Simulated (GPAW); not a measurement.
# CrB4Mo (P6/mmm) in GPAW: band structure with r2SCAN

Aim: the band structure of CrB4Mo with r2SCAN.

Everything below comes from runs of GPAW 26.7.0. Logs are shortened: lines on timing, memory, paths and dates and some standing lists are left out, and cuts for length are marked. The log counts tension as positive stress, the text compression.

## (1) Starting point

It takes space group P6/mmm (No. 191, hexagonal). The conventional cell has a = 3.019 Å, b = 3.019 Å, c = 6.262 Å, α = 90.00°, β = 90.00°, γ = 120.00°. Mo (site symmetry 6/mmm) has 12 B at 2.41 Å as nearest neighbours. Cr (site symmetry 6/mmm) is surrounded by 12 B at 2.28 Å. B (site symmetry 3m) is surrounded by 3 B at 1.74 Å.

The cell comes from a database or a generator and needn't be the stable form of this composition.

## (2) Band structure, r2SCAN, collinear spin, ferromagnetic start

The input, run.py:

```python
from ase import Atoms
from ase.dft.bandgap import bandgap
from ase.io import write
from ase.units import GPa
from gpaw import GPAW, PW

atoms = Atoms(['Mo', 'Cr', 'B', 'B', 'B', 'B'],
              cell=[[3.0192118738, 0.0, 0.0],
                    [-1.5096059369, 2.6147141821, 0.0],
                    [0.0, 0.0, 6.261584]],
              scaled_positions=[[0.0, 0.0, 0.5],
                                [0.0, 0.0, 0.0],
                                [0.6666666667, 0.3333333333, 0.234684],
                                [0.6666666667, 0.3333333333, 0.765316],
                                [0.3333333333, 0.6666666667, 0.234684],
                                [0.3333333333, 0.6666666667, 0.765316]],
              pbc=True)
atoms.set_initial_magnetic_moments([1.0, 3.0, 0.0, 0.0, 0.0, 0.0])

calc = GPAW(mode=PW(800),
            xc='MGGA_X_R2SCAN+MGGA_C_R2SCAN',
            kpts={'size': (7, 7, 3), 'gamma': True},
            occupations={'name': 'fermi-dirac', 'width': 0.05},
            nbands=33,
            convergence={'density': 1e-05, 'energy': 1e-05},
            maxiter=150,
            txt='gpaw.txt')
atoms.calc = calc
energy = atoms.get_potential_energy()
forces = atoms.get_forces()
stress = atoms.get_stress()
calc.write('gs.gpw')
write('result.traj', atoms)
print(f'Energy: {energy:.6f} eV')
print('Forces (eV/A):')
print(forces.round(4))
print('Stress (GPa):', (stress / GPa).round(3))
print('Moments:', calc.get_magnetic_moments().round(3))
print('Fermi level:', round(calc.get_fermi_level(), 4), 'eV')
print(f'Gap: {bandgap(calc)[0]:.4f} eV, direct: {bandgap(calc, direct=True)[0]:.4f} eV')

path = atoms.cell.bandpath('GMKGALHA,LM,KH', npoints=80, eps=1e-4)
bs_calc = calc.fixed_density(kpts=path, symmetry='off', nbands=47,
                             convergence={'bands': 'CBM+6.0', 'eigenstates': 1e-6}, txt='bands.txt')
bs = bs_calc.band_structure()
bs.write('bs.json')
print(f'Gap on the path: {bandgap(bs_calc)[0]:.4f} eV')
```

Potentials or basis: GPAW PAW data sets (gpaw-data 1.2.1), pw.

On the command line:

```console
$ OMP_NUM_THREADS=1 python run.py
```

gpaw.txt:

```text
__  _  _
 | _ |_)|_||  |
 |__||  | ||/\| - 26.7.0

Input parameters:
  mode=PW(ecut=800.0),
  convergence={'density': 1e-05, 'energy': 1e-05},
  kpts=MonkhorstPack(size=(7, 7, 3), gamma=True),
  maxiter=150,
  nbands=33,
  occupations=Occupations(name='fermi-dirac', width=0.05),
  xc=XC(name='MGGA_X_R2SCAN+MGGA_C_R2SCAN')

Diagonalizing LCAO Hamiltonian
Converting LCAO to pw mode

         B
            B

       Mo
         B
            B

       Cr

Atoms  # Å, Bohr magnetons
|   | symbol |         x |        y |        z |    initial magnetic moments |
|---|--------|-----------|----------|----------|-----------------------------|
| 0 |     Mo |  0.000000 | 0.000000 | 3.130792 | ( 0.0000,  0.0000,  1.0000) |
| 1 |     Cr |  0.000000 | 0.000000 | 0.000000 | ( 0.0000,  0.0000,  3.0000) |
| 2 |      B |  1.509606 | 0.871571 | 1.469494 | ( 0.0000,  0.0000,  0.0000) |
| 3 |      B |  1.509606 | 0.871571 | 4.792090 | ( 0.0000,  0.0000,  0.0000) |
| 4 |      B | -0.000000 | 1.743143 | 1.469494 | ( 0.0000,  0.0000,  0.0000) |
| 5 |      B | -0.000000 | 1.743143 | 4.792090 | ( 0.0000,  0.0000,  0.0000) |

Unit cell  # Å
| periodic |         x |        y |        z |  lengths |     angles |
|----------|-----------|----------|----------|----------|------------|
|      yes |  3.019212 | 0.000000 | 0.000000 | 3.019212 |  90.000000 |
|      yes | -1.509606 | 2.614714 | 0.000000 | 3.019212 |  90.000000 |
|      yes |  0.000000 | 0.000000 | 6.261584 | 6.261584 | 120.000000 |

Number of symmetries: 24
Symmetry operations  # r_c * U_cc + t_c -> r_c
|    | kind |            matrix            |
|----|------|------------------------------|
|  0 |  σ   |  1, 1, 0,  0,-1, 0,  0, 0, 1 |
|  1 |  C2  |  1, 1, 0,  0,-1, 0,  0, 0,-1 |
|  2 |  C6  |  1, 1, 0, -1, 0, 0,  0, 0, 1 |
|  3 |  S6  |  1, 1, 0, -1, 0, 0,  0, 0,-1 |
|  4 |  E   |  1, 0, 0,  0, 1, 0,  0, 0, 1 |
|  5 |  σ   |  1, 0, 0,  0, 1, 0,  0, 0,-1 |
|  6 |  σ   |  1, 0, 0, -1,-1, 0,  0, 0, 1 |
|  7 |  C2  |  1, 0, 0, -1,-1, 0,  0, 0,-1 |
|  8 |  σ   |  0, 1, 0,  1, 0, 0,  0, 0, 1 |
|  9 |  C2  |  0, 1, 0,  1, 0, 0,  0, 0,-1 |
| 10 |  C3  |  0, 1, 0, -1,-1, 0,  0, 0, 1 |
| 11 |  S3  |  0, 1, 0, -1,-1, 0,  0, 0,-1 |
| 12 |  C6  |  0,-1, 0,  1, 1, 0,  0, 0, 1 |
| 13 |  S6  |  0,-1, 0,  1, 1, 0,  0, 0,-1 |
| 14 |  σ   |  0,-1, 0, -1, 0, 0,  0, 0, 1 |
| 15 |  C2  |  0,-1, 0, -1, 0, 0,  0, 0,-1 |
| 16 |  σ   | -1, 0, 0,  1, 1, 0,  0, 0, 1 |
| 17 |  C2  | -1, 0, 0,  1, 1, 0,  0, 0,-1 |
| 18 |  C2  | -1, 0, 0,  0,-1, 0,  0, 0, 1 |
| 19 |  i   | -1, 0, 0,  0,-1, 0,  0, 0,-1 |
| 20 |  C3  | -1,-1, 0,  1, 0, 0,  0, 0, 1 |
| 21 |  S3  | -1,-1, 0,  1, 0, 0,  0, 0,-1 |
| 22 |  σ   | -1,-1, 0,  0, 1, 0,  0, 0, 1 |
| 23 |  C2  | -1,-1, 0,  0, 1, 0,  0, 0,-1 |

[... 138 lines left out ...]
  Fourier metric: weight=20.0, sigma=0.015

occupation numbers:
  Fermi-Dirac:
    width: 0.0500  # eV

poisson solver:
  ecut: 6400.0  # eV

xc functional:
  name: MGGA_X_R2SCAN+MGGA_C_R2SCAN with 2 nearest neighbor stencil

convergence criteria:
- Maximum integral of absolute [dens]ity change: 1e-05 electrons / valence electron
- Maximum [total energy] change in last 3 cyles: 1e-05 eV / valence electron
- Maximum integral of absolute [eigenst]ate change: 4e-08 eV^2 / valence electron
maximum number of iterations: 150

SCF iterations
|iter     | |      energy | eigst |  dens |  magmom |
|---------|-|-------------|-------|-------|---------|
|iter:   1| |  -75.187930 | +0.42 |       |  +3.9806|
|iter:   2| |  -68.997949 | -1.11 | -0.78 |  +3.9107|
|iter:   3| |  -68.280080 | -1.58 | -0.87 |  +3.6625|
|iter:   4| |  -68.406484 | -1.87 | -1.05 |  +3.3562|
|iter:   5| |  -68.658043 | -2.26 | -1.24 |  +2.8652|
|iter:   6| |  -68.721713 | -2.72 | -1.58 |  +2.5927|
|iter:   7| |  -68.735378 | -3.34 | -1.92 |  +2.4409|
|iter:   8| |  -68.736608 | -4.05 | -2.11 |  +2.3885|
|iter:   9| |  -68.739515 | -3.50 | -2.46 |  +2.2936|
|iter:  10| |  -68.740358 | -4.46 | -2.76 |  +2.2708|
|iter:  11| |  -68.740619 | -5.04 | -2.93 |  +2.2621|
|iter:  12| |  -68.740711 | -5.61 | -3.38 |  +2.2578|
|iter:  13| |  -68.740722c| -5.93 | -3.75 |  +2.2573|
|iter:  14| |  -68.740729c| -6.93 | -4.23 |  +2.2564|
|iter:  15| |  -68.740725c| -7.51c| -4.59 |  +2.2568|
|iter:  16| |  -68.740730c| -7.97c| -4.91 |  +2.2563|
|iter:  17| |  -68.740729c| -8.02c| -5.11c|  +2.2566|

Converged in 17 steps
Energy contributions relative to reference atoms: (reference = -141394.408350)

Energy contributions:
  Kinetic:           0.107861
  Coulomb:          -3.180485
  Zero:             -0.139342
  External:          0.000000
  Xc:              -65.519226
  Entropy:          -0.019074
  Spinorbit:         0.000000
  ----------------------------
  Free energy:     -68.750266
  Extrapolated:    -68.740729

dipole moment: (-9.294438, -16.098439, -15.162136)  # |e|*Ang

Total magnetic moment: (0.000000, 0.000000, 2.256583)

Local magnetic moments
|        x |        y |         z |
|----------|----------|-----------|
| 0.000000 | 0.000000 | -0.024386 |  # Mo   0
| 0.000000 | 0.000000 |  2.248346 |  # Cr   1
| 0.000000 | 0.000000 | -0.009444 |  # B    2
| 0.000000 | 0.000000 | -0.009444 |  # B    3
| 0.000000 | 0.000000 | -0.009444 |  # B    4
| 0.000000 | 0.000000 | -0.009444 |  # B    5

Fermi level: 13.431
Eigenvalues  # (at kpt = [0.000, 0.000, 0.000])
| band index |      eig [eV] | occ [0-1] |      eig [eV] | occ [0-1] |
|------------|---------------|-----------|---------------|-----------|
|          0 |       -50.566 |     1.000 |       -50.587 |     1.000 |
|        ... |               |           |               |           |
|         11 |        10.886 |     1.000 |        11.522 |     1.000 |
|         12 |        10.886 |     1.000 |        11.522 |     1.000 |
|         13 |        11.216 |     1.000 |        11.905 |     1.000 |
|         14 |        11.221 |     1.000 |        11.905 |     1.000 |
|         15 |        11.935 |     1.000 |        12.511 |     1.000 |
|         16 |        11.935 |     1.000 |        12.513 |     1.000 |
|         17 |        12.493 |     1.000 |        14.342 |     0.000 |
|         18 |        13.146 |     0.997 |        14.342 |     0.000 |
|         19 |        13.146 |     0.997 |        15.235 |     0.000 |
|         20 |        15.768 |     0.000 |        17.004 |     0.000 |
|         21 |        15.772 |     0.000 |        17.006 |     0.000 |
|         22 |        18.288 |     0.000 |        18.383 |     0.000 |
|         23 |        18.288 |     0.000 |        18.383 |     0.000 |
|         24 |        18.955 |     0.000 |        18.975 |     0.000 |
|         25 |        19.944 |     0.000 |        19.594 |     0.000 |
|        ... |               |           |               |           |
|         32 |        30.263 |     0.000 |        30.960 |     0.000 |

No gap
No difference between direct/indirect transitions

Forces  # eV/Ang
|        x |        y |        z |
|----------|----------|----------|
|  0.00000 | -0.00000 |  0.00000 |  # Mo   0
| -0.00000 | -0.00000 |  0.00000 |  # Cr   1
| -0.00000 | -0.00000 |  0.30110 |  # B    2
| -0.00000 | -0.00000 | -0.30110 |  # B    3
| -0.00000 |  0.00000 |  0.30110 |  # B    4
| -0.00000 |  0.00000 | -0.30110 |  # B    5

Stress tensor  # eV/Ang^3
|         x |         y |         z |
|-----------|-----------|-----------|
| -0.003231 |  0.000000 |  0.000000 |
|  0.000000 | -0.003231 |  0.000000 |
|  0.000000 |  0.000000 | -0.034534 |

# Writing to gs.gpw (mode='')
```

bands.txt:

```text
Diagonalizing LCAO Hamiltonian
Converting LCAO to pw mode
convergence criteria:
- Maximum integral of absolute [eigenst]ate change: 1e-06 eV^2 / valence electron
maximum number of iterations: 150

SCF iterations
|iter     | |      energy | eigst |  dens |  magmom |
[... 89 lines left out ...]
         [0.5       , 0.        , 0.125     ],
         [0.5       , 0.        , 0.        ],
         [0.33333333, 0.33333333, 0.        ],
         [0.33333333, 0.33333333, 0.1       ],
         [0.33333333, 0.33333333, 0.2       ],
         [0.33333333, 0.33333333, 0.3       ],
         [0.33333333, 0.33333333, 0.4       ],
         [0.33333333, 0.33333333, 0.5       ]])),
  maxiter=150,
  nbands=47,
  occupations=Occupations(name='fermi-dirac', width=0.05),
  symmetry=Symmetry(point_group=False, time_reversal=False),
  xc=XC(name='MGGA_X_R2SCAN+MGGA_C_R2SCAN')
```

It took 9.7 min on 1 thread of Arm Neoverse V2, shared host; peak memory 0.84 GiB.

Results:

- Free energy: -68.7503 eV
- Pressure: 2.2 GPa
- Largest force: 0.301 eV/Å
- Band gap along the path: none (metal or under the smearing width)
- Net moment: 2.26 μB per cell
- Site moments: Mo -0.02; Cr +2.25; B -0.01 μB

Forces on the atoms (eV/Å):
```
Mo   0.000  0.000  0.000
Cr   0.000  0.000  0.000
B    0.000  0.000  0.301
B    0.000  0.000 -0.301
B    0.000  0.000  0.301
B    0.000  0.000 -0.301
```

Levels at the corners of the path, in eV from the Fermi level:
Spin up:
```
point  band 13  band 14  band 15  band 16  band 17  band 18  band 19  band 20  band 21  band 22
    Γ    -2.55    -2.21    -2.21    -1.50    -1.50    -0.94    -0.29    -0.29     2.34     2.34
    M    -4.55    -4.46    -0.95    -0.81    -0.71     1.34     1.64     2.66     2.82     3.47
    K    -3.70    -3.70    -1.44    -1.01    -1.01     0.73     2.61     2.61     2.77     2.77
    Γ    -2.55    -2.21    -2.21    -1.50    -1.50    -0.94    -0.29    -0.29     2.34     2.34
    A    -2.16    -1.89    -1.89    -1.49    -1.41    -1.41     0.65     0.65     1.13     1.13
    L    -4.59    -4.04    -1.18    -0.71     0.71     0.86     1.56     1.64     1.92     3.27
    H    -4.28    -4.28    -1.41     0.04     0.05     0.81     0.97     0.97     4.97     4.97
    A    -2.16    -1.89    -1.89    -1.49    -1.41    -1.41     0.65     0.65     1.13     1.13
    L    -4.59    -4.04    -1.18    -0.71     0.71     0.86     1.56     1.64     1.92     3.27
    M    -4.55    -4.46    -0.95    -0.81    -0.71     1.34     1.64     2.66     2.82     3.47
    K    -3.70    -3.70    -1.44    -1.01    -1.01     0.73     2.61     2.61     2.77     2.77
    H    -4.28    -4.28    -1.41     0.04     0.05     0.81     0.97     0.97     4.97     4.97
```
Spin down:
```
point  band 12  band 13  band 14  band 15  band 16  band 17  band 18  band 19
    Γ    -1.91    -1.91    -1.53    -1.53    -0.92    -0.92     0.91     0.91
    M    -4.55    -4.48    -3.49     0.12     1.58     1.96     2.54     2.72
    K    -4.81    -3.20    -3.20     0.40     0.40     0.61     2.65     3.81
    Γ    -1.91    -1.91    -1.53    -1.53    -0.92    -0.92     0.91     0.91
    A    -3.02    -1.57    -1.41    -1.41    -0.23    -0.23     1.04     1.06
    L    -5.23    -3.61    -3.03     0.62     1.56     1.57     1.60     2.52
    H    -4.54    -4.00    -4.00     0.82     1.90     1.90     2.34     2.34
    A    -3.02    -1.57    -1.41    -1.41    -0.23    -0.23     1.04     1.06
    L    -5.23    -3.61    -3.03     0.62     1.56     1.57     1.60     2.52
    M    -4.55    -4.48    -3.49     0.12     1.58     1.96     2.54     2.72
    K    -4.81    -3.20    -3.20     0.40     0.40     0.61     2.65     3.81
    H    -4.54    -4.00    -4.00     0.82     1.90     1.90     2.34     2.34
```

Caveat: the PAW data sets were made with another functional, which shifts forces and pressure a little; a cell with one magnetic atom can't hold antiferromagnetic order, which such compounds often take.
